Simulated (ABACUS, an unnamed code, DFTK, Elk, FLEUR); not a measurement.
ZrC: energy against volume and a worked fit

```
CELL_PARAMETERS angstrom
0.00000 2.36500 2.36500
2.36500 0.00000 2.36500
2.36500 2.36500 0.00000
ATOMIC_POSITIONS crystal
Zr 0.50000 0.50000 0.50000
C 0.00000 0.00000 0.00000
```

The cell was scaled at fixed shape and fractions and run with FLEUR, all-electron, FLAPW; PBE, k mesh 10 × 10 × 10 on the cell of 2 atoms, fermi-dirac occupations of 0.05 eV, no spin polarisation, no spin-orbit coupling. Energies are those that the program minimises, any entropy of the smearing included. For a metal such a mesh isn't converged to the digits shown.

```tsv
V (Å³/atom)	energy over the lowest row (meV/atom)
12.4343	21.74
12.6989	6.62
12.9634	0.00
13.2280	1.13
13.4925	9.16
13.7571	?
14.0217	43.51
```

Task: Fit the third-order Birch-Murnaghan form, give V0, B0 and B′, and predict the energy left open.

Result: With y = (V0/V)^(2/3), E = E0 + (9 V0 B0/16) [(y - 1)³ B′ + (y - 1)² (6 - 4y)]. Least squares through the rows shown give V0 = 13.0551 Å³/atom, E0 = -0.44 meV, B0 = 221.9 GPa (1 eV/Å³ = 160.218 GPa) and B′ = 4.04, with a largest miss of 0.02 meV. At V = 13.7571 the form with these constants gives 23.50 meV; the run gave 23.48 meV an atom. Other set-ups at this level, from all their volumes (Å³/atom, GPa): ABACUS, PseudoDojo NC SR 0.4.1 PBE standard, plane waves: V0 13.061, B0 221.6; the unnamed code, unnamed-code PAW (earlier soft set): V0 13.054, B0 221.9; DFTK, PseudoDojo SR PBE 0.4.1 standard (PBE): V0 13.060, B0 221.6; Elk, all-electron APW+lo, large basis: V0 13.055, B0 221.8.

Wall time with 2 atoms in the input: PBE equation of state in the unnamed code, 5.2 s on one thread. Time covers all that its run computed. The hosts were shared, so the times are rough. The unnamed code was a development build.
